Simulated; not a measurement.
**AlN (P6_3mc): all-electron LAPW single point from a Python script**

Aim: an all-electron LAPW single point, for AlN (P6_3mc), run from a script.

The COD entry's cell or inner coordinates are ideal or old and differ from later refinements, so a difference from it is no clean test against experiment.

All numbers are computed with an electronic-structure code, driven from Python. Level of theory: DFT PBE, all-electron LAPW.

**Experimental background.**

From “Self-assembly of well-separated AlN nanowires directly on sputtered metallic TiN films”, 2019, arxiv:1910.07391, for a bulk crystal of AlN at 10 K: band gap 6.034 eV (an exciton energy, a little under the gap).

The results are compared with them further down.

## Step 1: The structure

The structure is hexagonal, space group P6_3mc (No. 186). Conventional cell: a = 3.113 Å, b = 3.113 Å, c = 4.981 Å, α = 90.00°, β = 90.00°, γ = 120.00°. Around Al (site symmetry 3m) lie 4 N at 1.89 Å. Around N (site symmetry 3m) lie 4 Al at 1.89 Å.

The script holds or builds the structure itself.

## Step 2: The code

lapw_aln.py reads:

```python
import dft as az
import numpy as np

KGRID = (8, 8, 5)
SMEARING = 'Fixed'

system = (
    az.Lattice.of((3.113, 0.0, 0.0), (-1.5565, 2.695937, 0.0), (0.0, 0.0, 4.981))
    .atom('Al', (1 / 3, 2 / 3, 0.0))
    .atom('Al', (2 / 3, 1 / 3, 0.5))
    .atom('N', (1 / 3, 2 / 3, 0.38))
    .atom('N', (2 / 3, 1 / 3, 0.88))
)

base = (
    system.calculation()
    .functional(az.Functional.PBE)
    .kpoints(*KGRID)
    .occupations(SMEARING)
    .pseudopotentials('all_electron', lapw=True)
    .band_table()
    .stress()
)
history = []
res = base.session().plan().execute(on_event=lambda event: history.append(event['data']['dr2_ev']) if event['event'] == 'scf_iter' else None)
r = res.report
print('density residual by iteration (eV):', ' '.join(f'{value:.1e}' for value in history[:40]))

n_atoms = len(r['lattice']['sites'])
print('F =', round(r['free_energy_ev'], 4), 'eV for', n_atoms, 'atoms')
print('E(sigma -> 0) =', round(r['energy_sigma0_ev'], 4), 'eV, TS =', round(r['entropy_ts_ev'], 5), 'eV')
print('closed by', r['closed_by'], 'after', r['n_iterations'], 'iterations')

edges = r.get('band_edges_ev')
if edges:
    print(f'band edges on the mesh: {edges[0]:.3f} and {edges[1]:.3f} eV, gap {edges[1] - edges[0]:.3f} eV')
else:
    print('no band edges reported (a metal, or a gap too narrow for this smearing); Fermi level', round(r['fermi_energy_ev'], 3), 'eV')

stress = np.array(r['stress_gpa'])
print(f'pressure {np.trace(stress) / 3:.3f} GPa')
print('stress tensor, GPa, positive in compression')
print(np.round(stress, 3) + 0.0)

print(base.to_yaml())

errors = r['lapw_basis_errors']
print(f'estimated basis error {1000 * errors["total_ev_per_atom"]:.3f} meV/atom, target {1000 * errors["basis_error_target_ev_per_atom"]:.3f}')
for sphere in errors['spheres']:
    print(f'  {sphere["species"]:2s} muffin-tin radius {sphere["muffin_tin_radius_ang"]:.3f} A, core shells {sphere["core_shells"]}')
```

## Step 3: Launch

Started as:

```bash
$ python lapw_aln.py
```

What it wrote:

```text
density residual by iteration (eV): 1.1e+01 4.5e-01 3.5e-01 2.7e-02 1.3e-03 8.1e-05 4.5e-07 2.6e-08
F = -16200.809 eV for 4 atoms
E(sigma -> 0) = -16200.809 eV, TS = 0.0 eV
closed by deck_thresholds after 8 iterations
band edges on the mesh: 8.646 and 12.867 eV, gap 4.220 eV
pressure 3.621 GPa
stress tensor, GPa, positive in compression
[[3.087 0.    0.   ]
 [0.    3.087 0.   ]
 [0.    0.    4.69 ]]
crystal:
  lattice:
    - [3.113, 0.0, 0.0]
    - [-1.5565, 2.695937, 0.0]
    - [0.0, 0.0, 4.981]
  atoms:
    - { symbol: Al, position: [0.3333333333333333, 0.6666666666666666, 0.0] }
    - { symbol: Al, position: [0.6666666666666666, 0.3333333333333333, 0.5] }
    - { symbol: "N", position: [0.3333333333333333, 0.6666666666666666, 0.38] }
    - { symbol: "N", position: [0.6666666666666666, 0.3333333333333333, 0.88] }
kpoints:
  mp_grid:
    grid: [8, 8, 5]
hamiltonian:
  xc: pbe
  pseudopotentials:
    kind: all_electron
    lapw: {}
scf:
  occupations:
    method: fixed
output:
  stress: true
  eigenvalues: true

estimated basis error 0.124 meV/atom, target 0.250
  N  muffin-tin radius 0.907 A, core shells 0
  Al muffin-tin radius 0.985 A, core shells 1
```

Wall time 27 s (1 thread of Arm Neoverse V2, shared host); peak memory 0.42 GiB.

Lines on the test bed's own set-up are left out of the output.

## Step 4: What the engine kept of the run

The report of the run holds:

```csv
item,value
SCF cycles in all,8
k-points solved,30
plane waves,905
bands,22
valence electrons,36
free energy (eV),-16200.80904
Fermi level (eV),8.646
"lowest empty less highest filled level on the mesh, by band count (eV)",4.220
pressure (GPa; positive when compressed),3.62
```

## Step 5: What came out

```
       quantity                                value
    free energy  -16200.8090 eV (-4050.2023 eV/atom)
gap on the mesh                              4.22 eV
       pressure                             3.62 GPa
```

In words: On the mesh the gap is 4.22 eV; the true edges may lie between its points. Measured gap of AlN: 6.034 eV (an exciton energy, a little under the gap; 10 K; quoted in “Self-assembly of well-separated AlN nanowires directly on sputtered metallic TiN films”, 2019, arxiv:1910.07391). This calculation gives 4.22 eV (-30.1 %). 2 values of this kind are on record (6.034 to 6.0343 eV); this one was drawn at random. Semilocal functionals underestimate gaps, which is the main cause of such a shortfall; excitons and temperature, left out, lower measured gaps and so can't explain it. The pressure of 3.6 GPa means that the cell would grow if relaxed at this level. Caveats:
- All-electron totals depend on functional, relativistic treatment and basis; only differences at equal settings carry meaning.
- Along an axis with an odd division the mesh misses the point at one half; a gap read on a finite mesh is an upper bound on this functional's gap.
- Of the deposited cell: the entry's cell lengths or inner coordinates differ somewhat from later room-temperature determinations.
- Levels are Kohn-Sham eigenvalues on this mesh.
